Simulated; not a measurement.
Strain response of MnB2

Computed with an electronic-structure code, DFT PBEsol, scalar-relativistic, plane waves, PAW. (420 eV cutoff, 18×18×14 k-mesh, Gaussian smearing of 0.10 eV, collinear spin)

The relaxed crystal:

```
Mn B
1.0
     2.96996    0.00000    0.00000
    -1.48498    2.57206    0.00000
     0.00000    0.00000    2.87775
Mn B
1 2
Direct
  0.00000 0.00000 0.00000
  0.33333 0.66667 0.50000
  0.66667 0.33333 0.50000
```

Deformation: all cell vectors scaled alike, the atoms relaxed, all within the symmetry that the strain leaves. Energies are extrapolated to zero smearing.

Q: Give the structure at +2.0 %.

A:
```
Mn B
1.0
     3.02936    0.00000    0.00000
    -1.51468    2.62350    0.00000
     0.00000    0.00000    2.93531
Mn B
1 2
Direct
  0.00000 0.00000 0.00000
  0.33333 0.66667 0.50000
  0.66667 0.33333 0.50000
```
Space group P6/mmm (191), 22.8 meV/atom over the relaxed crystal.

Timing: 7 of the runs behind this (PBEsol single point; inputs of 3 atoms) took 11 to 42 s of wall time each (median 38 s), on one thread (processor not recorded). The program was a development build.
